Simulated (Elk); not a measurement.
GaN: equation of state with PBEsol

GaN:

```
CELL_PARAMETERS angstrom
0.00000 2.13524 2.13524
2.13524 0.00000 2.13524
2.13524 2.13524 0.00000
ATOMIC_POSITIONS crystal
Ga 0.00000 0.00000 0.00000
N 0.50000 0.50000 0.50000
```

Measurements of this composition are mostly on another form, of space group No. 186.

```
Program             : Elk 11.2.3 (patched build)
Task                : equation of state
Functional          : PBEsol
Potentials or basis : APW+lo converged
rgkmax              : 10
k mesh              : 11 × 11 × 11
Occupations         : fermi-dirac, width 0.05 eV
Spin                : no spin polarisation
Muffin-tin radii    : Ga 2.15, N 1.61 bohr
gmaxvr              : 20
lmaxapw             : 10
lmaxo               : 8
nrmtscf             : 1.5
nxlo                : 2
lorbcnd             : yes
nempty              : 8
epspot              : 1e-06
epsengy             : 1e-05
maxscl              : 120
tforce              : yes
```

* Equilibrium volume: 9.40 Å³/atom
* Bulk modulus: 233 GPa
* Pressure derivative of the bulk modulus: 4.8

Energy against volume, from the lowest point:
```tsv
volume (Å³/atom)	energy (meV/atom)
9.151	4.69
9.346	0.00
9.540	1.33
9.735	8.04
9.930	19.51
10.124	35.20
10.319	54.59
```

All runs of the series together: 3.4 min on 2 threads of Intel(R) Xeon(R) 6975P-C (Granite Rapids), on a shared host.
